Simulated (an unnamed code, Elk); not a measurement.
**GaP: levels with and without spin–orbit coupling**

```
Ga P
1.0
     0.00000    2.72525    2.72525
     2.72525    0.00000    2.72525
     2.72525    2.72525    0.00000
Ga P
1 1
Direct
  0.00000 0.00000 0.00000
  0.75000 0.75000 0.75000
```

Atoms are numbered in the order listed.

The cell is COD entry 9008846, as deposited and not checked against the literature; nothing was relaxed.

Methods: DFT, PBE, all-electron APW+lo, Dirac cores, scalar-relativistic bands (Elk 11.2.3 with local patches); DFT, PBE, all-electron APW+lo, Dirac cores, scalar-relativistic bands with second-variational spin-orbit coupling (Elk 11.2.3 with local patches).

Sampling and basis: a Γ-centred 10×10×10 k mesh, Fermi–Dirac smearing of 0.0272 eV, R·Kmax = 8 on the mean sphere radius, lmax = 10, no spin polarisation; local orbitals for empty d or f shells were added to the species files; the unnamed code's LAPW agrees with Elk's plain run of this crystal within 0.15 eV in the gap (where the two part, Elk's levels and gaps are left out).

Levels between -4 and 3 eV, each run counted from its own valence-band top. Scalar levels are listed once for both spins; with the coupling every spinor state is counted. Levels near the edges of the range can cross them.

(1) At Γ (0.000, 0.000, 0.000) the scalar-relativistic levels are 0.00 (×3), 1.82. What are they with spin–orbit coupling?

(2) At L (0.000, 0.000, 0.500) the scalar-relativistic levels are -1.12 (×2), 1.67. What are they with spin–orbit coupling?

(3) At W (-0.500, -0.250, 0.250) the scalar-relativistic levels are -3.57, -3.42. What are they with spin–orbit coupling?

(4) Without the coupling the gap is 1.59 eV, indirect from Γ to the line Γ–X (-0.5, -0.5, 0). And with it?

Results:

(1) -0.08 (×2), 0.00 (×4), 1.79 (×2).

(2) -1.18 (×2), -1.11 (×2), 1.64 (×2).

(3) -3.61, -3.59, -3.47, -3.42.

(4) 1.58 eV, indirect from Γ to the line Γ–X (-0.5, -0.5, 0).

Wall-clock times with 2 atoms in the input: unnamed code, 25 s on one thread (processor not recorded). Each time covers all that its run computed. Some hosts were shared, so the times are rough. The unnamed code was a development build.
